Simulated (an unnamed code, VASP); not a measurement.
# Two plane-wave programs on PbSe2

The input INCAR:

```
  PREC = Accurate
  ENCUT = 520
  EDIFF = 1E-6
  ISMEAR = 0
  SIGMA = 0.1
  LREAL = False
  LASPH = True
  NELM = 100
  ALGO = Normal
  ISIF = 2
  LWAVE = False
  LCHARG = False
  GGA = PE
  NBANDS = 20
```

Contents of KPOINTS:

```
regular mesh
0
Gamma
  6 6 6
```

Contents of POSCAR:

```
PbSe2
1.0
    0.0000000000      3.3415044040      3.3415044040
    3.3415044040      0.0000000000      3.3415044040
    3.3415044040      3.3415044040      0.0000000000
Pb Se
1 2
Direct
    0.0000000000      0.0000000000      0.0000000000
    0.2500000000      0.2500000000      0.2500000000
    0.7500000000      0.7500000000      0.7500000000
```

Input for the unnamed code:

```yaml
crystal:
  lattice:
    - [0.0, 3.341504404, 3.341504404]
    - [3.341504404, 0.0, 3.341504404]
    - [3.341504404, 3.341504404, 0.0]
  atoms:
    - { symbol: Pb, position: [0.0, 0.0, 0.0] }
    - { symbol: Se, position: [0.25, 0.25, 0.25] }
    - { symbol: Se, position: [0.75, 0.75, 0.75] }
basis:
  ecutwfc: 420
kpoints:
  mp_grid: { grid: [6, 6, 6] }
hamiltonian:
  xc: pbe
scf:
  occupations: { method: gaussian, width: 0.1 }
output:
  forces: true
  stress: true
  eigenvalues: true
```

Alike in both runs: task single point; functional PBE; k mesh 6 × 6 × 6; occupations gaussian, width 0.1 eV; no spin polarisation.

```csv
,VASP,unnamed code
version,VASP 6.6.1,unnamed code
potentials or method,"VASP PAW PBE potentials, release 64 (Pb_d, Se)","scalar-relativistic, plane waves, PAW"
plane-wave cutoff (eV),520,420
valence electrons in the cell,26,46
```

```csv
,VASP,unnamed code,unnamed code less VASP
gap on the k mesh at the Fermi level (eV),none,none,-
pressure (GPa),12.0,12.0,-0.02
```

A gap of «none» marks a metal or a gap that the smearing closes. With one functional, cell and mesh, what is left measures potentials, basis and numerics. The two sets of potentials don't hold the same shells in valence.

Spin-orbit coupling is left out, which matters for the levels of Pb.

How long it took:

|  | unnamed code | VASP |
| --- | --- | --- |
| wall time | 4.7 s | not given |
| run on | 1 thread | 1 core |
| processor | not recorded | Intel Xeon 6975P-C (Granite Rapids) |
| launch command | `dft run input.yaml --threads 1 --pin off --max-ram 1331MiB --backend cpu --events-out ev --progress --plain --runs-dir out` | `mpirun -np 1 vasp_std > vasp.out` |

Each run was timed once on a shared host, so it is rough. A run may also have computed things that aren't shown. The unnamed code was a development build.
